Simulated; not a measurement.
# SrAs2Ru2 (I4/mmm): a series of runs

The runs below take SrAs2Ru2 through relaxation of cell and atoms, with r2SCAN, r2SCAN+D3(BJ).

Program: an electronic-structure code. These are calculated values, not measurements. Logs are shortened: lines on timing, memory, paths and dates and some standing lists are left out, and cuts for length are marked.

## (1) The crystal as given

It takes space group I4/mmm (No. 139, tetragonal). Conventional cell: a = 4.175 Å, b = 4.175 Å, c = 11.401 Å, α = 90.00°, β = 90.00°, γ = 90.00°. Ru (site symmetry -4m2) is surrounded by 4 As at 2.42 Å. Sr (site symmetry 4/mmm) is surrounded by 8 As at 3.37 Å and 8 Ru at 3.53 Å. Around As (site symmetry 4mm) lie 4 Ru at 2.42 Å.

The cell is a database's computed one.

## (2) Relaxation of cell and atoms, r2SCAN

input.yaml

```yaml
crystal:
  lattice:
    - [-2.0874049957, 2.0874049957, 5.7004824007]
    - [2.0874049957, -2.0874049957, 5.7004824007]
    - [2.0874049957, 2.0874049957, -5.7004824007]
  atoms:
    - { symbol: Ru, position: [0.75, 0.25, 0.5] }
    - { symbol: Ru, position: [0.25, 0.75, 0.5] }
    - { symbol: Sr, position: [0.0, 0.0, 0.0] }
    - { symbol: As, position: [0.35677798, 0.35677798, 0.0] }
    - { symbol: As, position: [0.64322202, 0.64322202, 0.0] }
hamiltonian:
  xc: r2scan
  pseudopotentials: { kind: paw }
kpoints:
  mp_grid: { grid: [9, 9, 9] }
scf:
  occupations: { method: fermi_dirac, width: 0.05 }
output:
  forces: true
  stress: true
  eigenvalues: true
relax:
  f_tol: 0.01
  max_steps: 40
  cell: { stress_tol: 0.05 }
```

Potentials or basis: built-in PAW.

The run is started by

```sh
$ dft run input.yaml --threads 2 --pin off --max-ram 5632MiB --backend cpu --events-out ev --progress --plain --runs-dir out
```

Standard output:

```text
Warning: RAYON_NUM_THREADS=2 ignored (pool sized by the plan → 2); use --threads N
basis.fft_grid_basis auto: the FFT boxes are laid along the combinations [[1, 0, 1], [0, 1, 1], [0, 0, 1]] of the cell's own vectors, 4.175, 4.175 and 6.420 Å long. The dense box has 32×32×48 points. Along the cell's own vectors, as sized, it would have 48×48×48, 2.25 times as many. Of the 16 symmetry operations that the crystal satisfies within crystal.symmetry.tolerance (time reversal apart; of a slab, those that keep its plane) the dense box along the cell's own vectors carries 16, and the one as laid loses 12 of those. basis.fft_grid_basis: typed keeps the cell's own vectors: state it where this run's energies or levels are differenced outside the engine with another run's, or held beside a run that keeps those vectors.
Engine: dft, x86_64-unknown-linux-gnu
Pseudopotentials: kind: paw
Pseudopotential: Ru, paw, valence charge 16, recommended cutoff 500 eV (meta_gga), Ru.paw
Pseudopotential: Sr, paw, valence charge 10, recommended cutoff 500 eV (meta_gga), Sr.paw
Pseudopotential: As, paw, valence charge 15, recommended cutoff 500 eV (meta_gga), As.paw
Functional definition: r2SCAN
  parameter k0 = 0.174
  parameter k1 = 0.065
  parameter a1 = 4.9479
  exchange = r2scan_x(k0 = k0, k1 = k1, a1 = a1)
  correlation = r2scan_c
Crystal: 5 atoms, lattice volume = 99.354 Å³
Basis set: ecut = 500 eV, 2509 PW (Γ), FFT grids on a1+a3, a2+a3, a3, exchange–correlation on 128×128×192 points (64 copies of the dense FFT grid, shifted against one another)
Bands: 44, of which v1, the nominal top of the filled ones, is band 36 counted from 1 (35 counted from 0)
Symmetry: 16 space group operations
Space group: I4/mmm (ITA 139), of the structure as read, at distance tolerance 4.6e-5 Å
k-points: 75 of 729
Non-local potential: Ru, projectors of the file, l = 0: 3, l = 1: 2, l = 2: 2, l = 3: 1
Non-local potential: Sr, projectors of the file, l = 0: 3, l = 1: 2, l = 2: 2
Non-local potential: As, projectors of the file, l = 0: 2, l = 1: 2, l = 2: 3, l = 3: 1
PAW form: soft (Blöchl's): semilocal exchange-correlation on the pseudo side does not see the compensation charge
PAW frozen core: Ru, regenerated for the run's functional (the file was generated under x = pbe(κ = 0.804, μ = 0.2195149727645171), c = pbe(β = 0.06672455060314922))
PAW frozen core: Sr, regenerated for the run's functional (the file was generated under x = pbe(κ = 0.804, μ = 0.2195149727645171), c = pbe(β = 0.06672455060314922))
PAW frozen core: As, regenerated for the run's functional (the file was generated under x = pbe(κ = 0.804, μ = 0.2195149727645171), c = pbe(β = 0.06672455060314922))
PAW one-centre angular grid: Ru, 590 points (default); XC on 160 Gauss nodes
PAW one-centre angular grid: Sr, 302 points (default); XC on 160 Gauss nodes
PAW one-centre angular grid: As, 590 points (default); XC on 160 Gauss nodes
Initial density: superposition of atomic densities (neutral atoms: chi_scale 0, normalization atom), corrected by the library's trained network
Initial wavefunctions: pseudopotential atomic-orbital guess
Functional: x = r2scan, c = r2scan; τ floored in thin density (d = 2e-4 eV/Å³)
SCF iter   1: F=—  HF=-25069.496422 eV  |F-HF|=—  |Δ(HF+E_count)|=         —  Δρ=6.90e-3  dr2=1.06e-1  dr2_τ=2.94e-2  ethr=1.77e-3  ⟨swp⟩=7.7  Hψ=14289  notcnv=0  defer=14
preconditioner: auto → Kerker (q_TF=auto, 2.586 Å⁻¹)  [metal: Δε(μ)=0.032 eV  Ē_g=10.021 eV  σ=0.050 eV  W_gap=0.16  n_scr=32 (ndim 8)  ℏωp=21.7 eV  f_vac=0.001  D(μ)=1.60/eV (n_scr^D=10)]
SCF iter   2: F=—  HF=-25069.553158 eV  |F-HF|=—  |Δ(HF+E_count)|=   5.67e-2  Δρ=4.15e-3  dr2=3.24e-2  dr2_τ=1.31e-3  ethr=1.47e-4  ⟨swp⟩=3.0  Hψ=5672  notcnv=0  defer=137
SCF iter   3: F=—  HF=-25069.550286 eV  |F-HF|=—  |Δ(HF+E_count)|=   2.87e-3  Δρ=1.80e-3  dr2=1.40e-2  dr2_τ=2.86e-4  ethr=4.50e-5  ⟨swp⟩=2.2  Hψ=3512  notcnv=0  defer=137
[... 29 lines left out ...]
SCF 3 converged in 5 iterations: F = -25069.547758 eV  dr2 = 2.26e-8
relax step   3: F+E_penalty+E_count = -25069.54775784 eV  Δ(F+E_penalty+E_count) = +5.784e-6 eV  max|allowed force component| = 8.408e-3 eV/Å  Δτ_max = 0.0013 Å  P = +0.008 GPa  Ω = 99.321 Å³  energy of the carried Pulay correction = +1.044e-5 eV  (5 SCF iters, dr2 threshold 3.51e-8 eV, accepted)
Initial wavefunctions: pseudopotential atomic-orbital guess (no wavefunctions were taken with the density)
iter 1 solved again at ethr=7.20e-6 eV; its pass at ethr=3.10e-3 eV (dr2=5.19e-3 eV) is discarded
SCF iter   1: F=—  HF=-25069.547703 eV  |F-HF|=—  |Δ(HF+E_count)|=         —  Δρ=6.95e-5  dr2=1.93e-7  dr2_τ=7.87e-8  ethr=7.20e-6  ⟨swp⟩=2.9  Hψ=21541  notcnv=0
eigensolver tolerance schedule: the retry pair's looser diagonalisation over-reported the residual by 26901.99 of it (diagonalisation noise at an unbounded share of the residual, at the tolerance the schedule requests for it); recorded, not acted on — ethr = c·dr2/N_el stays at c = 1.0e-1
preconditioner: auto → Kerker (q_TF=auto, 2.586 Å⁻¹)  [metal: Δε(μ)=0.044 eV  Ē_g=9.987 eV  σ=0.050 eV  W_gap=0.22  n_scr=32 (ndim 8)  ℏωp=21.7 eV  f_vac=0.007  D(μ)=1.63/eV (n_scr^D=10)]
SCF iter   2: F=—  HF=-25069.547727 eV  |F-HF|=—  |Δ(HF+E_count)|=   2.38e-5  Δρ=3.53e-5  dr2=5.26e-8  dr2_τ=3.90e-7  ethr=2.68e-10  ⟨swp⟩=4.0  Hψ=10086  notcnv=0
SCF iter   3: F=—  HF=-25069.547735 eV  |F-HF|=—  |Δ(HF+E_count)|=   7.63e-6  Δρ=1.60e-5  dr2=7.89e-9  dr2_τ=7.84e-8  ethr=7.31e-11  ⟨swp⟩=2.0  Hψ=5031  notcnv=0
SCF iter   4: F=—  HF=-25069.547736 eV  |F-HF|=—  |Δ(HF+E_count)|=   1.82e-6  Δρ=6.12e-6  dr2=1.39e-9  dr2_τ=1.15e-8  ethr=1.10e-11  ⟨swp⟩=2.0  Hψ=5145  notcnv=0
SCF iter   5: F=—  HF=-25069.547737 eV  |F-HF|=—  |Δ(HF+E_count)|=   3.05e-7  Δρ=1.41e-6  dr2=1.77e-10  dr2_τ=5.84e-10  ethr=1.94e-12  ⟨swp⟩=2.0  Hψ=5626  notcnv=0
SCF iter   6: F=-25069.547737 eV  HF=-25069.547737 eV  |F-HF|=2.29e-10  |Δ(HF+E_count)|=   1.64e-8  Δρ=2.20e-7  dr2=3.03e-11  dr2_τ=1.33e-11  ethr=1.00e-12  ⟨swp⟩=5.9  Hψ=13462  notcnv=0
SCF 4 converged in 6 iterations: F = -25069.547737 eV  dr2 = 3.03e-11
relax step   4: F+E_penalty+E_count = -25069.54773673 eV  Δ(F+E_penalty+E_count) = +2.111e-5 eV  max|allowed force component| = 8.427e-3 eV/Å  Δτ_max = 0.0000 Å  P = +0.008 GPa  Ω = 99.321 Å³  stress off target by 2.19e-2 GPa  SCF on the basis re-selected at this cell (its energy is not comparable with the rows above)  (6 SCF iters)
basis re-selected at this cell: Δ(F+E_penalty+E_count) = +2.111e-5 eV, ΔP = -0.000 GPa vs the last step (what re-selecting the basis moved, of the pressure what is left beyond the Pulay correction that the steps carried, after the strain that the cell walked since its last selection, with what the two solves' SCF thresholds leave and, on support functions, any second-order correction that the steps lacked; it is no measure of the basis error at this ecutwfc). This SCF's stress stands 2.19e-2 GPa from its target on what of the cell is left free (relax.cell.stress_tol is 5.00e-2 GPa) and its largest allowed force component is 8.43e-3 eV/Å (relax.f_tol is 1.00e-2 eV/Å): within both
SCF converged after 6 iterations
Free energy (F): -25069.547737 eV
Harris-Foulkes:  -25069.547737 eV  (|F-HF|=2.29e-10)
Internal energy: -25069.534360 eV  (E = F + TS)
E sigma→0 (E₀):  -25069.541048 eV
Entropy (-TS):   -0.013377 eV (-2.675 meV/atom)
Fermi energy:    14.054486 eV
--- Per-component energies (eV) ---
  E_band       = -848.854526
  E_kinetic    = 1489.670805
  E_local      = -8714.519218  (includes V_loc(G=0)·N_el)
  E_nonlocal   = -445.972007
  E_hartree    = 3858.006310
  E_xc         = -682.510950
  E_vxc        = -883.669507  (∫ρ·V_xc dr)
  E_paw        = -13374.314501  (= ΣΔE_a)
  E_vpaw       = -66.732295  (= ΣTr[D̂ρ^β])
  E_aug_tail   = 0.000170  (compensation charges beyond the density's cutoff)
  E_vtau       = 56.354566  (kinetic-family band-sum trace: ∫τ·v_τ [+ j·A + Jᵃ·Aᵃ] dr)
  E_ewald      = -7196.212205
  E_core_change = -3.682763  (= ΣΔE_core)
  E_smearing   = -0.013377  (= −TS)
  E_closure    = 0.000000  (closes the sum)
  Σ components = -25069.547737   (vs F -25069.547737, Δ=0.00e0)
--- Forces (eV/Å), atoms counted from 1 ---
  atom   1  Ru    -0.00000000     0.00000000     0.00000000
  atom   2  Ru    -0.00000000     0.00000000     0.00000000
  atom   3  Sr    -0.00000000     0.00000000     0.00000000
  atom   4  As     0.00000000     0.00000000     0.00842683
  atom   5  As    -0.00000000     0.00000000    -0.00842683
  max |Σ_I F_I| component: 1.73e-18 eV/Å
--- Stress (GPa, compression-positive) ---
        0.001074       0.000000      -0.000000
        0.000000       0.001074       0.000000
       -0.000000      -0.000000       0.021860
  P = ⅓ Tr σ = 0.0080 GPa (0.080 kbar)
--- Band table (eV; the first three rows and the last of 75) ---
  k-point 0: bands = ["-60.4055", "-60.3625", "-29.8717", "-29.8717", "-29.6380", "-29.6380", "-29.5835", "-29.5283", "-22.9829", "-22.5229", "-22.5229", "-22.5213", "-22.5169", "-22.5169", "-22.5169", "-22.5116", "-22.5068", "-22.5025", "-22.5001", "-4.3890", "-4.3890", "-4.3529", "0.8726", "2.3955", "7.8442", "9.1346", "9.1346", "9.5011", "10.0819", "10.8048", "10.8048", "12.8510", "13.1317", "13.7065", "13.9184", "13.9184", "15.1590", "15.2978", "16.5002", "17.0362", "17.0362", "18.6714", "19.0147", "19.2424"]
  k-point 1: bands = ["-60.4029", "-60.3650", "-29.8755", "-29.8420", "-29.6697", "-29.6353", "-29.5798", "-29.5310", "-22.9813", "-22.5237", "-22.5234", "-22.5213", "-22.5201", "-22.5181", "-22.5141", "-22.5117", "-22.5070", "-22.5022", "-22.5001", "-4.4145", "-4.4043", "-4.3461", "1.0360", "2.4176", "8.0428", "8.8771", "9.2604", "9.5840", "10.2955", "10.4333", "10.8818", "12.7583", "13.1125", "13.4198", "13.5757", "13.6435", "14.9761", "15.4174", "16.0420", "17.1620", "17.5920", "18.4901", "19.1229", "19.2758"]
  k-point 2: bands = ["-60.3964", "-60.3712", "-29.8854", "-29.7665", "-29.7493", "-29.6284", "-29.5704", "-29.5380", "-22.9774", "-22.5258", "-22.5248", "-22.5235", "-22.5213", "-22.5208", "-22.5123", "-22.5117", "-22.5076", "-22.5012", "-22.5000", "-4.4668", "-4.4429", "-4.3301", "1.4301", "2.4791", "8.1253", "8.9160", "9.5316", "9.5809", "9.8549", "10.7393", "11.0094", "12.4546", "12.8193", "12.9032", "13.0581", "13.1334", "14.6598", "15.4704", "15.5654", "17.3675", "17.8841", "18.6309", "18.6923", "19.3381"]
  k-point 74: bands = ["-60.4041", "-60.3638", "-29.8653", "-29.8647", "-29.6458", "-29.6452", "-29.5817", "-29.5296", "-22.9816", "-22.5217", "-22.5209", "-22.5208", "-22.5191", "-22.5190", "-22.5156", "-22.5140", "-22.5067", "-22.5021", "-22.5003", "-4.4102", "-4.3854", "-4.3773", "1.4909", "1.8142", "8.0142", "9.0203", "9.1373", "9.6693", "10.1968", "10.4511", "10.5743", "12.3699", "13.5559", "13.5927", "13.9804", "14.8894", "14.8939", "15.3843", "16.7110", "17.4605", "17.8768", "18.0297", "18.6055", "18.8666"]
--- Relaxed structure (3 steps of the walk, 3 accepted, 1 SCFs on fresh bases) ---
  F+E_penalty+E_count = -25069.54773673 eV   max|allowed force component| = 8.427e-3 eV/Å   (the final SCF, on the basis selected at the relaxed cell)
  cell:  # Å, volume = 99.3211 Å³
    - [-2.0841030252371526, 2.0841030252371526, 5.716672685641213]
    - [2.0841030252371526, -2.0841030252371526, 5.716672685641213]
    - [2.0841030252371526, 2.0841030252371526, -5.716672685641213]
  atoms:
    - { symbol: Ru, position: [0.75, 0.25, 0.5] }
    - { symbol: Ru, position: [0.25, 0.75, 0.5] }
    - { symbol: Sr, position: [3.803896218861651e-21, 3.803896218861651e-21, 8.866024129227437e-36] }
    - { symbol: As, position: [0.35649795677626983, 0.35649795677626983, 1.00818334186297e-36] }
    - { symbol: As, position: [0.6435020432237302, 0.6435020432237302, -8.445663854326562e-36] }
```

It took 1.8 min on 2 threads of Intel Xeon Platinum 8488C (Sapphire Rapids), shared host; peak memory 0.86 GiB.

Results:

| Item | Value |
| --- | --- |
| Free energy | -25069.5477 eV |
| Relaxed volume | 19.86 Å³/atom |
| Relaxed cell | a = 6.432 Å, b = 6.432 Å, c = 6.432 Å, α = 142.19°, β = 142.19°, γ = 54.55° |
| Space group after relaxing (to 0.05 Å) | I4/mmm (No. 139) |
| Energy gained by relaxing | 0.1 meV/atom |
| Ionic steps | 4 |
| Pressure after relaxing | 0.0 GPa |
| Largest force after relaxing | 0.008 eV/Å |
| Band gap on the k mesh | none (metal or under the smearing width) |

Forces on the atoms (eV/Å):
```
Ru   0.000  0.000  0.000
Ru   0.000  0.000  0.000
Sr   0.000  0.000  0.000
As   0.000  0.000  0.008
As   0.000  0.000 -0.008
```

The path:
```tsv
step	energy change (eV)	largest force (eV/Å)	volume (Å³)
1	0.0000	0.0446	99.35
2	-0.0005	0.0056	99.18
3	-0.0005	0.0084	99.32
4	-0.0005	0.0084	99.32
```

Final structure:
```xyz
5
Lattice="-2.0841 2.0841 5.7167 2.0841 -2.0841 5.7167 2.0841 2.0841 -5.7167" Properties=species:S:1:pos:R:3 pbc="T T T"
Ru    0.0000    2.0841    2.8583
Ru    2.0841    0.0000    2.8583
Sr    0.0000    0.0000    0.0000
As    0.0000    0.0000    4.0760
As    0.0000    0.0000    7.3574
```

Levels at points of the mesh, in eV from the Fermi level:
```
           k point  band 32  band 33  band 34  band 35  band 36  band 37  band 38  band 39  band 40  band 41
(0.00, 0.00, 0.00)    -1.20    -0.92    -0.35    -0.14    -0.14     1.10     1.24     2.45     2.98     2.98
```

Caveat: the plane-wave basis is chosen anew once the cell has moved, so the energies of steps on either side of that aren't comparable; the PAW data sets come from PBE, with cores solved anew for the run's functional, which leaves a small shift of forces and pressure.

## (3) Relaxation of cell and atoms, r2SCAN+D3(BJ)

input.yaml, as its differences from that of step 2:

```diff
@@ -14,2 +14,3 @@
   pseudopotentials: { kind: paw }
+  dispersion: d3bj
 kpoints:
@@ -22,2 +23,6 @@
   eigenvalues: true
+  write_density: true
+  write_potential: true
+  elf: true
+  volumetric_format: npy
 relax:
```

Potentials or basis: built-in PAW.

The run is started by

```sh
$ dft run input.yaml --threads 2 --pin off --max-ram 5632MiB --backend cpu --events-out ev --progress --plain --runs-dir out
```

Run time: 1.9 min. Hardware: 2 threads of Intel Xeon Platinum 8488C (Sapphire Rapids), shared host; peak memory 1.2 GiB.

The run converged. Its results:

* Free energy: -25070.6367 eV
* Relaxed volume: 19.37 Å³/atom
* Relaxed cell: a = 6.324 Å, b = 6.324 Å, c = 6.324 Å, α = 141.61°, β = 141.61°, γ = 55.42°
* Space group after relaxing (to 0.05 Å): I4/mmm (No. 139)
* Energy gained by relaxing: 3.0 meV/atom
* Ionic steps: 6
* Pressure after relaxing: 0.0 GPa
* Band gap on the k mesh: none (metal or under the smearing width)

Step by step:
```tsv
step	energy change (eV)	largest force (eV/Å)	volume (Å³)
1	0.0000	0.0372	99.35
2	-0.0089	0.1320	95.85
3	-0.0152	0.0274	97.08
4	-0.0154	0.0028	97.03
5	-0.0157	0.0005	96.84
6	-0.0150	0.0004	96.84
```

Final structure:
```yaml
crystal:
  lattice:
    - [-2.07941, 2.07941, 5.59908]
    - [2.07941, -2.07941, 5.59908]
    - [2.07941, 2.07941, -5.59908]
  atoms:
    - { symbol: Ru, position: [0.75000, 0.25000, 0.50000] }
    - { symbol: Ru, position: [0.25000, 0.75000, 0.50000] }
    - { symbol: Sr, position: [0.00000, 0.00000, 0.00000] }
    - { symbol: As, position: [0.35847, 0.35847, 0.00000] }
    - { symbol: As, position: [0.64153, 0.64153, 0.00000] }
```

Levels at points of the mesh, in eV from the Fermi level:
| k point | band 33 | band 34 | band 35 | band 36 | band 37 | band 38 | band 39 | band 40 |
| --- | --- | --- | --- | --- | --- | --- | --- | --- |
| (0.00, 0.00, 0.00) | -0.99 | -0.38 | -0.20 | -0.20 | 1.04 | 1.23 | 2.61 | 2.89 |

Caveat: the plane-wave basis is chosen anew once the cell has moved, so the energies of steps on either side of that aren't comparable; pairwise dispersion overbinds metals, which lowers pressure and volume; the PAW data sets come from PBE, with cores solved anew for the run's functional, which leaves a small shift of forces and pressure; the dispersion damping was fitted for another functional or another form of the correction.
